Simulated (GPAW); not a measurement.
Runs of GPAW 26.7.0 on MgB2. The structure is hexagonal, space group P6/mmm (No. 191). The conventional cell has a = 3.085 Å, b = 3.085 Å, c = 3.523 Å, α = 90.00°, β = 90.00°, γ = 120.00°. Mg (site symmetry 6/mmm) is surrounded by 12 B at 2.51 Å. B (site symmetry -6m2) is surrounded by 3 B at 1.78 Å. 

```tsv
task	level	potentials or basis	cell	smearing	optimizer	fmax	max steps	convergence	band path	gap on the mesh (eV)	pressure (GPa)	relaxed volume (Å³/atom)
relaxation of cell and atoms	RPBE	the program's PAW data sets (release 1.2.1) made for this functional, pw	relaxed	fermi-dirac 0.05 eV	BFGS	0.01 eV/Å	60	density=1e-05 forces=0.0001	-	none	-0.1	9.83
single point	PBEsol	PAW data sets generated in the run's folder for this functional, pw	as given	gaussian 0.02 eV	-	-	-	-	-	none	(b)	-
band structure	revPBE	the program's PAW data sets (release 1.2.1) made for this functional, pw	as given	fermi-dirac 0.05 eV	-	-	-	-	GMKGALHA,LM,KH	-	(a)	-
relaxation of cell and atoms	revPBE	the program's PAW data sets (release 1.2.1) made for this functional, pw	relaxed	fermi-dirac 0.05 eV	BFGS	0.02 eV/Å	40	density=1e-05 forces=0.0001	-	none	0.0	9.78
relaxation of cell and atoms	PBEsol+D4	PAW data sets generated in the run's folder for this functional, pw	relaxed	fermi-dirac 0.05 eV	LBFGS	0.01 eV/Å	60	density=1e-05 forces=0.0001	-	none	0.0	9.32
relaxation of cell and atoms	PBEsol+D3(BJ)	PAW data sets generated in the run's folder for this functional, pw	relaxed	fermi-dirac 0.05 eV	LBFGS	0.05 eV/Å	40	density=1e-05 forces=0.0001	-	none	-0.5	-
band structure	BLYP	PAW data sets generated in the run's folder for this functional, pw	as given	fermi-dirac 0.05 eV	-	-	-	-	GMKGALHA,LM,KH	-	0.7	-
```

Alike in all rows: no spin polarisation; k mesh 10 × 10 × 8; cutoff (eV) 800.

Q: Estimate the missing entries.

A: (a) 1.6; (b) -3.0.

Caveats: the real-space grid changes only in steps as the cell moves (some runs); pairwise dispersion overbinds metals, which lowers pressure and volume (some runs).

A gap of «none» marks a metal or a gap under the smearing width.

Runs at the PBE level aren't shown here.

Wall time of the runs with 3 atoms in the input: PBEsol single point, 37 s; revPBE band structure, 55 s; BLYP band structure, 67 s; revPBE cell relaxation, 84 s; RPBE cell relaxation, 2.1 min; PBEsol+D3(BJ) cell relaxation, 2.2 min; PBEsol+D4 cell relaxation, 5 min. They ran on one thread of Arm Neoverse V1. The times give a sense of scale, and aren't a controlled comparison. The hosts were shared, so the times are rough.
